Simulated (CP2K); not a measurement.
The system is ThTi2O6.

```
CELL_PARAMETERS angstrom
5.27007 0.00000 0.00000
3.88271 3.56345 0.00000
-3.16268 -1.23133 6.16333
ATOMIC_POSITIONS crystal
Th 0.00000 0.00000 0.00000
Ti 0.17800 0.17800 0.60550
Ti 0.82200 0.82200 0.39450
O 0.34000 0.34000 0.88300
O 0.66000 0.66000 0.11700
O 0.02600 0.02600 0.68600
O 0.97400 0.97400 0.31400
O 0.70200 0.70200 0.58900
O 0.29800 0.29800 0.41100
```

Program: CP2K 2026.2. Alike in all runs: task band structure; no spin polarisation; cell as given; k mesh 8 × 8 × 5.

Q: Order these runs on this cell by their band gap on the k mesh, lowest first.
A. level LDA; potentials or basis GTH_POTENTIALS Th GTH-PBE-q12, Ti GTH-PADE-q12, O GTH-PADE-q6; DZVP-MOLOPT-SR-GTH, DZVP-MOLOPT-PBE-GTH basis; smearing fermi-dirac 0.1 eV; EPS_DEFAULT 1.0E-9; NGRIDS 5; points a segment of the path (NPOINTS) 6; bands added on the path 4; CUTOFF of the grids 600 Ry
B. level TB-mBJ; potentials or basis GTH_POTENTIALS Th GTH-PBE-q12; POTENTIAL_UZH Ti GTH-PBE-q12, O GTH-PBE-q6; DZVP-MOLOPT-SR-GTH, DZVP-MOLOPT-PBE-GTH basis; smearing fermi-dirac 0.0259 eV; EPS_DEFAULT 1.0E-10; NGRIDS 4; points a segment of the path (NPOINTS) 8; bands added on the path 4; CUTOFF of the grids 850 Ry
C. level r2SCAN; potentials or basis GTH_POTENTIALS Th GTH-PBE-q12; POTENTIAL_UZH Ti GTH-SCAN-q12, O GTH-SCAN-q6; DZVP-MOLOPT-SR-GTH, DZVP-MOLOPT-SCAN-GTH basis; smearing fermi-dirac 0.01 eV; EPS_DEFAULT 1.0E-9; NGRIDS 4; points a segment of the path (NPOINTS) 6; bands added on the path 6; CUTOFF of the grids 850 Ry

A: A (3.08 eV), B (3.32 eV), C (3.56 eV).

Caveats: spin-orbit coupling is left out, which moves the levels of the heavy elements; the basis of atomic orbitals isn't converged, which shifts pressures, moduli and gaps; this is a model potential without an energy functional, so only levels have meaning (some runs).

Wall time of the runs with 9 atoms in the input: LDA band structure, 4.2 min; r2SCAN band structure, 12 min; TB-mBJ band structure, 35 min. They ran on 4 MPI ranks of Arm Neoverse N1. Launch command: `OMP_NUM_THREADS=1 mpirun -n 4 cp2k.psmp -i thti2o6_bands.inp -o thti2o6_bands.out`. This isn't a like-for-like benchmark. The hosts were shared with other jobs, which can slow a run.
